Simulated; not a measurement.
## Property card for Mn$_{3}$Ge

Level of theory: DFT PBE, scalar-relativistic, plane waves, PAW.

Plane waves to 420 eV, a k mesh through Γ of 12×12×12 on the computed 4-atom cell and Gaussian smearing (0.10 eV); collinear spin from starting moments -0.96 -0.96 2.92 0 μB.

The structure is relaxed at this level of theory with its symmetry kept. Whether it is the stable form of this composition wasn't checked.

```cif
data_structure
_symmetry_space_group_name_H-M 'Fm-3m'
_symmetry_Int_Tables_number 225
_cell_length_a 5.7510
_cell_length_b 5.7510
_cell_length_c 5.7510
_cell_angle_alpha 90.000
_cell_angle_beta 90.000
_cell_angle_gamma 90.000
_cell_volume 190.21
loop_
_atom_site_label
_atom_site_type_symbol
_atom_site_symmetry_multiplicity
_atom_site_Wyckoff_symbol
_atom_site_fract_x
_atom_site_fract_y
_atom_site_fract_z
_atom_site_occupancy
Mn1 Mn 8 c 0.25000 0.75000 0.75000 1
Mn2 Mn 4 b 0.50000 0.00000 0.00000 1
Ge1 Ge 4 a 0.00000 0.00000 0.00000 1
```

Formation energy from the elements' standard states (uncorrected)?

-0.092 eV/atom.

Density of states at the Fermi level?

2.52 states/eV per cell.

Löwdin character within 0.5 eV of the Fermi level?

Mn 3d 94 %.

Bulk modulus?

194 GPa.

Its pressure derivative?

5.0.

Bader charges (e)?

Mn (2 in the cell) 0.03, Mn (1 in the cell) 0.31, Ge (1 in the cell) -0.36.

Total moment?

1.01 μB per cell.

Site moments (μB; atoms counted from 1 over the whole cell)?

Mn (atom 1) -0.87, Mn (atom 2) -0.87, Mn (atom 3) 2.65, Ge (atom 4) 0.04.

Only this magnetic start was tried.

Timing: 11 of the runs behind this (inputs of 2 to 29 atoms) took 1.4 to 96 s of wall time each (median 28 s), on 1 to 10 threads of Arm Neoverse V2 or Intel Xeon Platinum 8259CL (Skylake/Cascade Lake), where recorded. For example: PBE single point (7 runs), 26 to 31 s each on one thread; PBE cell relaxation, 78 s on one thread. This isn't a like-for-like benchmark. Some hosts were shared with other jobs. The program was a development build.
